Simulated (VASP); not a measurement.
**Si in VASP: one cell, several levels of theory**

Aim: gap, levels, forces and stress of Si built on the diamond prototype at fixed geometry. Runs: PBE, r2SCAN. The results are then set beside those of the unnamed code for the same cell.

Code: VASP 6.6.1. PAW datasets, plane waves. Calculated at 0 K for a non-magnetic cell.

**Experimental background.**

Silicon, diamond-cubic phase (Si-I, Fd-3m): measured properties

Q: What are the lattice dimensions?
A: X-ray diffraction at room temperature on 99.999% pure silicon compressed in helium gives a zero-pressure volume of 20.021 ± 0.001 Å³ per atom from a Vinet fit [2]. A Birch–Murnaghan fit to the same data gives about 0.01 Å³ less [2], so the choice of equation outweighs the quoted error. EXAFS on a reference crystal gives a Si–Si distance of 2.355 ± 0.003 Å [8]. A static calculation omits zero-point expansion, which enlarges the volume by roughly 0.5%; thermal expansion up to room temperature adds much less.

Q: How stiff is the crystal?
A: Phonon imaging of an undoped [100] platelet at ambient conditions gives C₁₁ = 165.7, C₁₂ = 63.9 and C₄₄ = 79.5 GPa, from a fit that leaves out the undetected fast transverse mode [6]. At 7.75 GPa the constants are 196.9, 104 and 80 GPa [6]. The ambient set implies a bulk modulus near 98 GPa, the usual value. The Vinet fit gives 101.5 ± 0.3 GPa with a pressure derivative of 3.43 ± 0.05 [2]; this derivative is unusually low (about 4.2 is usual), and since the two parameters are correlated, they are best used together. For the third-order combination C₁₁₁ + 2C₁₁₂, phonon imaging gives −1860 GPa, beside −1854 and −1729 GPa quoted from earlier experiments [6].

Q: What is the band gap?
A: The indirect optical gap is 1.1230 ± 0.0023 eV at 293 K, measured by transmittance on a non-irradiated, high-resistivity phosphorus-doped crystal [1]. It is the intercept of a straight line fitted to the square root of the absorption coefficient between 1.2 and 1.3 eV [1], so it still contains phonon and exciton energies. Electron–phonon coupling places the gap below that of a static lattice: zero-point motion lowers it by roughly 0.06 eV, and warming to room temperature by roughly another 0.05 eV.

Q: What other spectroscopic values are there?
A: Second-derivative ellipsometry at room temperature places the E₁ and E₂ critical points at 3.4 and 4.3 eV; the silicon wafer lay under a suboxide layer, and the source assigns both features to the wafer [4]. The refractive index, derived from reflectance, is 3.476 ± 0.014 at 1543 nm and 3.441 ± 0.025 at 2140 nm [3]. At 2504 and 3011 nm it is 3.31 and 3.30, each ± 0.16 [3]; this apparent drop lies within the error and should not be read as dispersion. The Raman line of a silicon substrate beneath ReS₂ lies at 520.7 cm⁻¹ at room temperature [5]. In photoemission from clean p-type Si(100), the Si 2p level lies 98.90 ± 0.05 eV below the valence-band edge, which was found by linear extrapolation [7].

Q: Up to what pressure does this phase persist?
A: On compression in helium at room temperature, diffraction peaks of the β-tin and Imma phases appear at 13.1 GPa, alongside those of the diamond phase [2]. This is an onset on loading, and the equilibrium transition pressure may be lower.

Sources

[1] "Influence of radiation damage on the absorption of near-infrared light in silicon" (2019, arXiv:1905.03874)
[2] "Quasi-hydrostatic equation of state of silicon up to 1 megabar at ambient temperature" (2019, doi:10.1038/s41598-019-51931-1)
[3] "Tunable Optical Coherence Tomography in the Infrared Range Using Visible Photons" (2017, arXiv:1710.02343)
[4] "Investigation of physical and electrical properties of a suboxide layer at Si/Si-hexafluoride interface" (2024, doi:10.1038/s41598-024-63377-1)
[5] "Raman vibrational spectra of bulk to monolayer ReS2 with lower symmetry" (2015, arXiv:1502.02835)
[6] "Equation of State, Stability, Anisotropy and Nonlinear Elasticity of Diamond-Cubic (ZB) Silicon by Phonon Imaging at High Pressure" (2010, arXiv:1007.2730)
[7] "Effects of Annealing Ambient on the Characteristics of LaAlO3 Films Grown by Atomic Layer Deposition" (2017, doi:10.1186/s11671-017-1889-z)
[8] "High resolution scanning tunnelling microscopy and extended x-ray-absorption fine structure study of the (533) silicide structure on Cu(001)" (2013, arXiv:1308.2076)

The values used for the comparison:

“Enhanced near-infrared absorber: two-step fabricated structured black silicon and its device application”, 2018, pmc:6179974 reports, for a bulk crystal of Si at 300 K: band gap 1.12 eV (indirect).

How close the calculation comes is told below.

## (1) Starting point

The cell comes from an earlier relaxation with r2SCAN in another program.

It is cubic, Fd-3m (No. 227); a = 5.444 Å in the conventional setting, 20.17 Å³ an atom. Near Si stand 4 Si at 2.36 Å.

The structure in full:

```cif
data_structure
_symmetry_space_group_name_H-M 'Fd-3m:1'
_symmetry_Int_Tables_number 227
_cell_length_a 5.4442
_cell_length_b 5.4442
_cell_length_c 5.4442
_cell_angle_alpha 90.000
_cell_angle_beta 90.000
_cell_angle_gamma 90.000
_cell_volume 161.37
loop_
_atom_site_label
_atom_site_type_symbol
_atom_site_symmetry_multiplicity
_atom_site_Wyckoff_symbol
_atom_site_fract_x
_atom_site_fract_y
_atom_site_fract_z
_atom_site_occupancy
Si1 Si 8 b 0.00000 0.00000 0.50000 1
```

## (2) PBE at this geometry

The input, INCAR:

```
ENCUT = 520.000000
SIGMA = 0.020000
EDIFF = 1.00e-07
GGA = PE
PREC = Accurate
IBRION = -1
ISIF = 2
ISMEAR = -1
NBANDS = 11
NELM = 120
NSW = 0
LASPH = .TRUE.
LCHARG = .TRUE.
LELF = .TRUE.
LWAVE = .FALSE.
LREAL = .FALSE.
```

The input, KPOINTS:

```
KPOINTS created by Atomic Simulation Environment
0
Gamma
8 8 8
0 0 0
```

The input, KPOINTS_OPT:

```
special points
7
Reciprocal
0.0000000000 0.0000000000 0.0000000000 1
0.5000000000 0.0000000000 0.5000000000 1
0.6250000000 0.2500000000 0.6250000000 1
0.3750000000 0.3750000000 0.7500000000 1
0.5000000000 0.5000000000 0.5000000000 1
0.5000000000 0.2500000000 0.7500000000 1
0.0000000000 0.4192710000 0.4192710000 1
```

The input, POSCAR:

```
Si
 1.0000000000000000
     0.0000000000000000    2.7221188956232685    2.7221188956232685
     2.7221188956232685    0.0000000000000000    2.7221188956232685
     2.7221188956232685    2.7221188956232685    0.0000000000000000
 Si
   2
Cartesian
  0.0000000000000000 -0.0000000000000000  0.0000000000000000
  1.3610594478116342  1.3610594478116342  1.3610594478116342
```

The run uses the recommended PBE PAW datasets (8 valence electrons a neutral cell).

Command:

```sh
$ mpirun -np 1 vasp_std
```

Standard output, without the iteration lines:

```text
POSCAR found type information on POSCAR Si
 POSCAR found :  1 types and       2 ions
 LDA part: xc-table for (Slater+PW92), standard interpolation
 POSCAR, INCAR and KPOINTS ok, starting setup
 FFT: planning ... GRIDC
 FFT: planning ... GRID_SOFT
 FFT: planning ... GRID
 WAVECAR not read
 entering main loop
 Start KPOINTS_OPT (optional k-point list driver)
k-point batch [1-7\7]
```

OSZICAR:

```text
N       E                     dE             d eps       ncg     rms          rms(c)
DAV:   1     0.612248849204E+01    0.61225E+01   -0.32798E+03   638   0.568E+02
DAV:   2    -0.104918960581E+02   -0.16614E+02   -0.16048E+02   886   0.834E+01
DAV:   3    -0.110166466766E+02   -0.52475E+00   -0.52293E+00   826   0.122E+01
DAV:   4    -0.110204620924E+02   -0.38154E-02   -0.38151E-02   770   0.126E+00
DAV:   5    -0.110204955422E+02   -0.33450E-04   -0.33449E-04   788   0.111E-01    0.484E+00
DAV:   6    -0.108984689235E+02    0.12203E+00   -0.69390E-02   719   0.108E+00    0.295E+00
DAV:   7    -0.108424703899E+02    0.55999E-01   -0.13423E-01   707   0.162E+00    0.178E-01
DAV:   8    -0.108437434428E+02   -0.12731E-02   -0.58926E-03   731   0.414E-01    0.802E-02
DAV:   9    -0.108439528863E+02   -0.20944E-03   -0.20185E-04   789   0.867E-02    0.590E-02
DAV:  10    -0.108439774892E+02   -0.24603E-04   -0.20957E-05   750   0.265E-02    0.535E-03
DAV:  11    -0.108439781290E+02   -0.63976E-06   -0.20988E-06   772   0.750E-03    0.318E-03
DAV:  12    -0.108439782585E+02   -0.12948E-06   -0.43811E-07   701   0.415E-03    0.202E-03
DAV:  13    -0.108439783059E+02   -0.47465E-07   -0.42477E-09   460   0.448E-04
   1 F= -.10843978E+02 E0= -.10843978E+02  d E =-.167758E-08
       N       E                     dE             ncg
DAV:   1     0.734561799914E+03   -0.14987E+04      154
DAV:   2     0.614358866444E+03   -0.12020E+03      205
DAV:   3     0.609423759230E+03   -0.49351E+01      208
DAV:   4     0.609401377428E+03   -0.22382E-01      198
DAV:   5     0.609401216753E+03   -0.16068E-03      202
DAV:   6     0.609401215354E+03   -0.13983E-05      211
DAV:   7     0.609401215347E+03   -0.75852E-08      207
```

The lines after F= are the extra pass for the points of KPOINTS_OPT, at fixed density; their E is not a total energy.

From OUTCAR:

```text
k-points           NKPTS =     29   k-points in BZ     NKDIM =     29   number of bands    NBANDS=     11

   NELECT =       8.0000    total number of electrons

   dimension x,y,z NGX =    30 NGY =   30 NGZ =   30
   dimension x,y,z NGXF=    60 NGYF=   60 NGZF=   60

  energy-cutoff  :      520.00
  volume of cell :       40.34
      direct lattice vectors                 reciprocal lattice vectors
     0.000000000  2.722118896  2.722118896    -0.183680441  0.183680441  0.183680441
     2.722118896  0.000000000  2.722118896     0.183680441 -0.183680441  0.183680441
     2.722118896  2.722118896  0.000000000     0.183680441  0.183680441 -0.183680441

 k-points in reciprocal lattice and weights: KPOINTS created by Atomic Simulation Env
   0.00000000  0.00000000  0.00000000       0.002
   0.12500000  0.00000000  0.00000000       0.016
   0.25000000  0.00000000  0.00000000       0.016
   0.37500000  0.00000000  0.00000000       0.016
   0.50000000  0.00000000  0.00000000       0.008
   0.12500000  0.12500000  0.00000000       0.012
   0.25000000  0.12500000  0.00000000       0.047
   0.37500000  0.12500000  0.00000000       0.047
[... 21 more k-points ...]

 E-fermi :   6.0589

 k-point     1 :       0.0000    0.0000    0.0000
  band No.  band energies     occupation
      1      -6.1544      2.00000
      2       5.7520      2.00000
      3       5.7520      2.00000
      4       5.7520      2.00000
      5       8.3141      0.00000
      6       8.3141      0.00000
      7       8.3141      0.00000
      8       9.0400      0.00000
      9      13.4675      0.00000
     10      13.4675      0.00000
     11      13.6826      0.00000

 k-point     2 :       0.1250    0.0000    0.0000
  band No.  band energies     occupation
      1      -5.9515      2.00000
      2       4.1576      2.00000
      3       5.4657      2.00000
      4       5.4657      2.00000
      5       8.2354      0.00000
      6       8.7351      0.00000
      7       8.7351      0.00000
      8      10.4024      0.00000
      9      12.9892      0.00000
     10      12.9892      0.00000
     11      14.4653      0.00000

 k-point     3 :       0.2500    0.0000    0.0000
  band No.  band energies     occupation
      1      -5.3599      2.00000
      2       1.8416      2.00000
      3       4.9983      2.00000
      4       4.9983      2.00000
      5       7.7581      0.00000
      6       9.2528      0.00000
      7       9.2528      0.00000
      8      12.6141      0.00000
      9      12.9440      0.00000
     10      12.9440      0.00000
     11      14.7245      0.00000

 k-point     4 :       0.3750    0.0000    0.0000
  band No.  band energies     occupation
      1      -4.4731      2.00000
      2      -0.1653      2.00000
      3       4.6731      2.00000
      4       4.6731      2.00000
      5       7.3941      0.00000
      6       9.2040      0.00000
      7       9.2040      0.00000
      8      13.6203      0.00000
      9      14.3183      0.00000
     10      14.3183      0.00000
     11      15.3799      0.00000

 k-point     5 :       0.5000    0.0000    0.0000
  band No.  band energies     occupation
      1      -3.8419      2.00000
      2      -1.1789      2.00000
      3       4.5617      2.00000
      4       4.5617      2.00000
      5       7.2660      0.00000
      6       9.0954      0.00000
      7       9.0954      0.00000
      8      13.4718      0.00000
      9      16.2813      0.00000
     10      16.2813      0.00000
     11      17.0465      0.00000

 k-point     6 :       0.1250    0.1250    0.0000
  band No.  band energies     occupation
      1      -5.8832      2.00000
      2       4.4132      2.00000
      3       4.9532      2.00000
      4       4.9532      2.00000
      5       7.7661      0.00000
      6       9.4449      0.00000
      7       9.4449      0.00000
      8      10.0908      0.00000
      9      12.2501      0.00000
     10      13.7686      0.00000
     11      14.7638      0.00000

 k-point     7 :       0.2500    0.1250    0.0000
  band No.  band energies     occupation
      1      -5.4176      2.00000
      2       2.5365      2.00000
      3       4.4452      2.00000
      4       4.5168      2.00000
      5       7.8998      0.00000
      6       9.4328      0.00000
      7      10.2059      0.00000
      8      10.4986      0.00000
      9      13.2069      0.00000
     10      13.9333      0.00000
     11      15.7486      0.00000

 k-point     8 :       0.3750    0.1250    0.0000
  band No.  band energies     occupation
      1      -4.6085      2.00000
      2       0.4901      2.00000
      3       3.9285      2.00000
      4       4.1784      2.00000
      5       7.9937      0.00000
      6       9.3773      0.00000
      7      10.2083      0.00000
      8      11.2094      0.00000
      9      15.0539      0.00000
     10      15.0815      0.00000
     11      15.6493      0.00000

 k-point     9 :       0.5000    0.1250    0.0000
  band No.  band energies     occupation
      1      -3.7551      2.00000
      2      -0.9614      2.00000
      3       3.4861      2.00000
      4       4.2020      2.00000
      5       7.9365      0.00000
      6       9.2577      0.00000
      7       9.8500      0.00000
      8      13.0993      0.00000
      9      14.7300      0.00000
     10      16.2106      0.00000
     11      17.2563      0.00000

 k-point    10 :      -0.3750    0.1250    0.0000
  band No.  band energies     occupation
      1      -3.9970      2.00000
      2      -0.5941      2.00000
      3       3.3067      2.00000
      4       4.4958      2.00000
      5       8.0971      0.00000
      6       9.3698      0.00000
      7       9.6191      0.00000
      8      13.6384      0.00000
      9      13.8343      0.00000
     10      14.9371      0.00000
     11      16.9014      0.00000

 k-point    11 :      -0.2500    0.1250    0.0000
  band No.  band energies     occupation
      1      -4.9125      2.00000
      2       1.1446      2.00000
      3       3.4587      2.00000
      4       4.9834      2.00000
      5       8.4505      0.00000
      6       9.4244      0.00000
      7       9.6011      0.00000
      8      12.0212      0.00000
      9      12.2255      0.00000
     10      15.5647      0.00000
     11      15.7854      0.00000

 k-point    12 :      -0.1250    0.1250    0.0000
  band No.  band energies     occupation
      1      -5.6175      2.00000
      2       3.0734      2.00000
      3       4.1388      2.00000
      4       5.4608      2.00000
      5       8.7708      0.00000
      6       8.8718      0.00000
      7       9.1015      0.00000
      8      11.2615      0.00000
      9      12.0985      0.00000
     10      13.7601      0.00000
     11      15.4774      0.00000

 k-point    13 :       0.2500    0.2500    0.0000
  band No.  band energies     occupation
      1      -5.0793      2.00000
      2       2.2366      2.00000
      3       3.8783      2.00000
      4       3.8783      2.00000
      5       6.8906      0.00000
      6       8.8869      0.00000
      7      11.4853      0.00000
      8      11.4853      0.00000
      9      13.7487      0.00000
     10      14.6701      0.00000
     11      17.1421      0.00000

 k-point    14 :       0.3750    0.2500    0.0000
  band No.  band energies     occupation
      1      -4.3741      2.00000
      2       0.8228      2.00000
      3       3.1032      2.00000
      4       3.5621      2.00000
      5       7.1107      0.00000
      6       8.6501      0.00000
      7      11.7187      0.00000
      8      11.9989      0.00000
      9      15.7108      0.00000
     10      15.8623      0.00000
     11      17.3763      0.00000

 k-point    15 :       0.5000    0.2500    0.0000
  band No.  band energies     occupation
      1      -3.4557      2.00000
      2      -0.6070      2.00000
      3       2.2454      2.00000
      4       3.5649      2.00000
      5       7.2804      0.00000
      6      10.1943      0.00000
      7      11.4632      0.00000
      8      11.6560      0.00000
      9      15.9209      0.00000
     10      16.2619      0.00000
     11      17.8715      0.00000

 k-point    16 :      -0.3750    0.2500    0.0000
  band No.  band energies     occupation
      1      -3.2539      2.00000
      2      -0.8623      2.00000
      3       1.7909      2.00000
      4       3.8807      2.00000
      5       7.6013      0.00000
      6      11.1946      0.00000
      7      11.2191      0.00000
      8      12.6851      0.00000
      9      13.7209      0.00000
     10      13.7275      0.00000
     11      18.2949      0.00000

[... the tables of k-points 17 to 29 left out ...]

  Total        0.3104152      0.3104152      0.3104152      0.0000000     -0.0000000      0.0000000
  in kB       12.3282754     12.3282754     12.3282754      0.0000000     -0.0000000      0.0000000
  external PRESSURE =      12.3282754 kB  Pullay stress =       0.0000000 kB

 POSITION                                       TOTAL-FORCE (eV/Angst)
 -----------------------------------------------------------------------------------
      0.00000      0.00000      0.00000         0.000000      0.000000      0.000000
      1.36106      1.36106      1.36106        -0.000000     -0.000000     -0.000000
 -----------------------------------------------------------------------------------
    total drift:                               -0.000000     -0.000000     -0.000000

  FREE ENERGIE OF THE ION-ELECTRON SYSTEM (eV)
  ---------------------------------------------------
  free  energy   TOTEN  =       -10.8439783059 eV

  energy  without entropy=      -10.8439783043  energy(sigma->0) =      -10.84397831
```

Hardware: 1 MPI rank of Intel Xeon Platinum 8488C, shared host.

The levels at the points of KPOINTS_OPT are read from vasprun.xml.

Near the gap, in eV above the top of the last filled band v; c is the band after it:

```csv
point,v−1,v,c,c+1
Γ,0.00,0.00,2.56,2.56
X,-2.83,-2.83,0.73,0.73
U,-4.26,-2.41,1.22,4.12
K,-4.26,-2.41,1.22,4.12
L,-1.19,-1.19,1.51,3.34
W,-3.82,-3.82,4.27,4.27
```

The PBE gap is 0.59 eV and indirect (Γ to (0.00, 0.42, 0.42)), with 2.56 eV as the least direct one. The pressure is 1.23 GPa; the forces vanish within 0.01 eV/Å.

The maps below are laid out on this run's own conventional cell (a, b, c = 5.444, 5.444, 5.444 Å).

Density in a lattice plane of the grid's cell (edges 5.44 and 5.44 Å, at 0.000 of the third edge), which holds Si.

Ten even steps from '0' (-0.19 e/Å³) to '9' (0.40 e/Å³):
```
358997654433333445679985
899987654433333445678999
999887654444444445678899
777776655544444555667777
666666666666666666666666
444555667777777776655544
444445678899999887654444
333445678999899987654433
333445679985358997654433
333344679962026997644333
333445679985358997654433
333445678999899987654433
444445678899999887654444
444555667777777776655544
666666666666666666666666
777776655544444555667777
999887654444444445678899
899987654433333445678999
358997654433333445679985
026997644333333344679962
```
Columns run along the first of these edges and rows up along the second, over one cell in 24 and 20 even steps from the bottom left corner. Atoms in the plane (fractional): Si at (0.00, 0.00), Si at (0.50, 0.50).

ELF in the same plane.

Ten even steps from '0' (0.01) to '9' (0.79):
```
125888631000000013688852
568998642100000124689986
789998643211111234689998
788987654433333445678988
566666566666566666566666
333445678988788987654433
111234689998789998643211
000124689986568998642100
000013688852125888631000
000013578631013687531000
000013688852125888631000
000124689986568998642100
111234689998789998643211
333445678988788987654433
566666566666566666566666
788987654433333445678988
789998643211111234689998
568998642100000124689986
125888631000000013688852
013687531000000013578631
```
Columns run along the first of these edges and rows up along the second, over one cell in 24 and 20 even steps from the bottom left corner. Atoms in the plane (fractional): Si at (0.00, 0.00), Si at (0.50, 0.50).

Both are smooth fields of the valence electrons: close to the nuclei they are not physical.

The highest ELF values outside the cores: 0.95 on the Si–Si line, 1.0 Å from Si.

(Part 1 of 2 ends here.)
